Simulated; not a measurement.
Here are 2 structures of CsPb₂Cl₅, each relaxed with r2SCAN. Calculated for a static, non-magnetic cell.

database P1 (8 atoms):
Space group P1 (No. 1). a = 5.577 Å, b = 7.841 Å, c = 7.858 Å, α = 95.80°, β = 92.31°, γ = 109.15°

| atom | site | symmetry | x | y | z |
| --- | --- | --- | --- | --- | --- |
| Cs | 1a | 1 | 0.5587 | 0.3267 | 0.5361 |
| Pb | 1a | 1 | 0.2202 | 0.6790 | 0.0392 |
| Pb | 1a | 1 | 0.9786 | 0.0919 | 0.0165 |
| Cl | 1a | 1 | 0.1261 | 0.9308 | 0.2983 |
| Cl | 1a | 1 | 0.4276 | 0.0420 | 0.8985 |
| Cl | 1a | 1 | 0.0774 | 0.4048 | 0.2640 |
| Cl | 1a | 1 | 0.7634 | 0.6876 | 0.9041 |
| Cl | 1a | 1 | 0.0917 | 0.3636 | 0.7870 |

database I4/mcm (16 atoms):
Space group I4/mcm (No. 140). a = 8.145 Å, b = 8.145 Å, c = 15.021 Å, α = 90.00°, β = 90.00°, γ = 90.00°
```tsv
atom	site	symmetry	x	y	z
Cs	4a	422	0.0000	0.0000	0.2500
Pb	8h	m.2m	0.3327	0.8327	0.0000
Cl	4c	4/m..	0.0000	0.0000	0.0000
Cl	16l	..m	0.6546	0.8454	0.1236
```

Question: Which is lowest in energy with r2SCAN, and by how much?

Answer: Among these cells the lowest with r2SCAN is database I4/mcm (16 atoms), 71 meV an atom below the next, database P1 (8 atoms). Other structures, not computed here, could lie lower.

Question: Does the order change among the functionals that relaxed these cells?

Answer: Not for the lowest cell. PBE agrees on the lowest cell. PBE: database P1 (8 atoms) 28, database I4/mcm (16 atoms) 0 meV an atom.

Question: What gaps does HSE06 give on these cells?

Answer: database P1 (8 atoms): 4.44 i (R₂ → Y); database I4/mcm (16 atoms): 4.82 i (G–M (0.29) → M) (eV; d direct, i indirect).

Question: What gaps does r2SCAN give on these cells?

Answer: database P1 (8 atoms): 3.95 i (R₂ → Y); database I4/mcm (16 atoms): 4.26 i ((0.271, -0.281, 0.281) → M) (eV; d direct, i indirect).

No spin-orbit coupling is included; it can move band edges with weight on the heavy atoms by tenths of an eV.

Where an edge lies off the special points, it is a point of the mesh or the k point where a search put PBE's edge or least direct gap, reused for the other functionals, whose own edges may lie a little apart.

Coordinates of k points refer to the reciprocal vectors of the primitive cell of the runs.

The meshes of the hybrids are coarse, so their gaps aren't converged to the digits shown.

Run times: 12 timed runs behind this (inputs of 8 to 16 atoms) needed 9.3 s to 6.7 min of wall time each (median 2.4 min), on 2 to 4 threads of AMD EPYC 7R13 (Zen 3) or Arm Neoverse V1, plus one NVIDIA H100 GPU for 6 of the runs. Of these: PBE band structure (2 runs), 9.3 to 34 s each on 2 to 4 threads, plus one NVIDIA H100 GPU for one of the runs; HSE06 single point (2 runs), 5.2 to 6.7 min each on 2 to 4 threads, plus one NVIDIA H100 GPU for one of the runs. The times give a sense of scale, and aren't a controlled comparison. The hosts were shared, and the program was a development build.
